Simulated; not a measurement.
Bi12PbO20: field gradients at two levels of theory

Cell: a refined structure from the COD, its atoms then relaxed with PBE in this cell.

Space group I23 (No. 197); a = 10.2920 Å.

| site | Wyckoff | site symmetry | x | y | z |
| --- | --- | --- | --- | --- | --- |
| Bi | 24f | 1 | 0.1759 | 0.3212 | 0.0144 |
| Pb | 2a | 23. | 0.0000 | 0.0000 | 0.0000 |
| O14 | 8c | .3. | 0.1866 | 0.1866 | 0.1866 |
| O18 | 24f | 1 | 0.1332 | 0.2469 | 0.4906 |
| O30 | 8c | .3. | 0.3827 | 0.3827 | 0.3827 |

One atom of each set is listed; the run and its k-mesh use a cell of 33 atoms with edges of 8.91, 8.91, 8.91 Å.

First run. All values are calculated (DFT, PBE, plane waves and PAW, scalar-relativistic, 420 eV cutoff, Γ-centred 3×3×3 k-points, Fermi–Dirac smearing 0.02 eV), not measured.

| site | V_zz (10²¹ V/m²) | η |
| --- | --- | --- |
| Bi | -50.1 | 0.24 |
| O14 | -6.34 | 0.00 |
| O18 | 5.85 | 0.86 |
| O30 | 10.27 | 0.00 |

Second run. The same atoms and settings, except that the functional is r2SCAN and the cutoff is 500 eV.

**Question.** Given the first result, estimate the second.

**Answer.** 

```tsv
site	V_zz	η	change of V_zz
Bi	-54.9	0.21	-4.83
O14	-6.24	0.00	+0.10
O18	6.05	0.87	+0.20
O30	10.72	0.00	+0.45
```

The largest change of V_zz is on Bi, from -50.1 to -54.9. In per cent, |V_zz| changes by +10 on Bi, -2 to +4 on O (all sites that start above 0.5). Sites without a gradient aren't listed.

Spin–orbit coupling is left out, which by the program's warning shifts gradients at and beside heavy atoms such as Bi by some per cent, and by up to a factor of two. The database positions were far from equilibrium, so the relaxed structure may not be the compound's real one.
For the second run: The largest force is 0.5 eV/Å, so the atoms aren't at the calculated equilibrium and relaxing them would move these values.

Time and hardware: of two timed runs behind this (inputs of 33 atoms), the shorter took 3 min of wall time and the longer 8 min, on one thread of Arm Neoverse V1. Launch command: `dft run input.yaml --threads 1 --pin off --max-ram 3072MiB --backend cpu --events-out ev --progress --plain --runs-dir out`. The hosts were shared with other jobs. The program was a development build.
